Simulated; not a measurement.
Runs of the program on CdSnAs2. The structure is tetragonal, space group I-42d (No. 122). Conventional cell: a = 6.146 Å, b = 6.146 Å, c = 12.042 Å, α = 90.00°, β = 90.00°, γ = 90.00°. Sn (site symmetry -4) has 4 As at 2.63 Å as nearest neighbours. Around Cd (site symmetry -4) lie 4 As at 2.66 Å. As (site symmetry 2) is surrounded by 2 Sn at 2.63 Å and 2 Cd at 2.66 Å. The cell is a database's computed one.

| task | level | cell | points for each segment of the path | gap on the mesh (eV) | pressure (GPa) | relaxed volume (Å³/atom) | largest force (eV/Å) |
| --- | --- | --- | --- | --- | --- | --- | --- |
| single point | PBEsol | atoms moved at random, drawn with an rms of 0.05 Å | - | 0.11 | -0.8 | - | 0.59 |
| relaxation of cell and atoms | LDA | relaxed | - | none | 0.0 | (a) | - |
| band structure | PBEsol | as given | 10 | 0.12 | -0.8 | - | 0.15 |
| single point | PBEsol | as given | - | 0.12 | -0.8 | - | 0.15 |
| relaxation of cell and atoms | PBEsol | relaxed | - | 0.11 | 0.0 | 27.95 | - |

Alike in all rows: potentials or basis built-in PAW; no spin polarisation; k mesh 6 × 6 × 6; cutoff (eV) 420; smearing fermi-dirac 0.05 eV.

Question: Fill in the values left out.

Answer: (a) 27.09.

Caveats: the PAW data sets come from PBE, with cores solved anew for the run's functional, which leaves a small shift of forces and pressure; spin-orbit coupling is left out, which moves the levels of the heavy elements (some runs); the plane-wave basis is chosen anew once the cell has moved, so the energies of steps on either side of that aren't comparable (some runs); the k mesh misses the band edges, so the gap on the mesh is wider than the one along the path (some runs).

A k mesh can miss the band edges, and the runs leave out spin-orbit coupling on As, Cd, Sn.

A gap of «none» marks a metal or a gap under the smearing width.

Runs at the PBE level aren't shown here.

Wall times with 8 atoms in the input: PBEsol single point (2 runs), 10 to 28 s each; PBEsol cell relaxation, 40 s; PBEsol band structure, 43 s; LDA cell relaxation, 45 s. They ran on 4 threads of Intel Xeon Platinum 8488C (Sapphire Rapids). Launch command: `dft run input.yaml --threads 4 --pin off --max-ram 11264MiB --backend cpu --events-out ev --progress --plain --runs-dir out`. Each time covers all that its run computed. The hosts were shared, and the program was a development build.
